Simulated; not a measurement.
All cells below were computed with r2SCAN (plane-wave PAW, no spin polarisation, atoms fixed as given).

Problem. Which of them gave these results: gap on the mesh 1.32 eV, pressure 0.4 GPa, largest force 0.12 eV/Å, largest positive Bader charge +0.76 e?
A.
CsGe (500 eV, 9×9×9 mesh on the cell that ran, as a rule the primitive one, fermi-dirac 0.0234 eV)
```
Cs Ge
1.0
     3.89239    0.00000    0.00000
     0.00000    3.89239    0.00000
     0.00000    0.00000    3.89239
Cs Ge
1 1
Direct
  0.00000 0.00000 0.00000
  0.50000 0.50000 0.50000
```
B.
K4ZnP2 (500 eV, 6×6×6 mesh on the cell that ran, as a rule the primitive one, fermi-dirac 0.1 eV)
```cif
data_structure
_symmetry_space_group_name_H-M 'R-3m:H'
_symmetry_Int_Tables_number 166
_cell_length_a 5.6195
_cell_length_b 5.6195
_cell_length_c 25.8961
_cell_angle_alpha 90.000
_cell_angle_beta 90.000
_cell_angle_gamma 120.000
_cell_volume 708.22
loop_
_atom_site_label
_atom_site_type_symbol
_atom_site_symmetry_multiplicity
_atom_site_Wyckoff_symbol
_atom_site_fract_x
_atom_site_fract_y
_atom_site_fract_z
_atom_site_occupancy
Zn1 Zn 3 a 0.00000 0.00000 0.00000 1
P1 P 6 c 0.00000 0.00000 0.08450 1
K1 K 6 c 0.33333 0.66667 0.05607 1
K2 K 6 c 0.00000 0.00000 0.20860 1
```
C.
MgB2 (500 eV, 12×12×10 mesh on the cell that ran, as a rule the primitive one, fermi-dirac 0.1181 eV)
Space group P6/mmm (No. 191). a = 3.095 Å, b = 3.095 Å, c = 3.529 Å, α = 90.00°, β = 90.00°, γ = 120.00°
```json
{"atom": "Mg", "site": "1a", "symmetry": "6/mmm", "x": "0.0000", "y": "0.0000", "z": "0.0000"}
{"atom": "B", "site": "2d", "symmetry": "-6m2", "x": "0.3333", "y": "0.6667", "z": "0.5000"}
```

Solution. B. The others gave CsGe: no gap, 8.0 GPa; MgB2: no gap, -3.4 GPa.

Origins: K4ZnP2, a database entry at a rescaled volume; CsGe, a known structure type with other elements, at an estimated volume; MgB2, a database entry at a rescaled volume.

Timing: 3 timed runs behind this (inputs of 2 to 7 atoms) took 11 to 73 s of wall time each, on one thread (processor not recorded). The program was a development build.
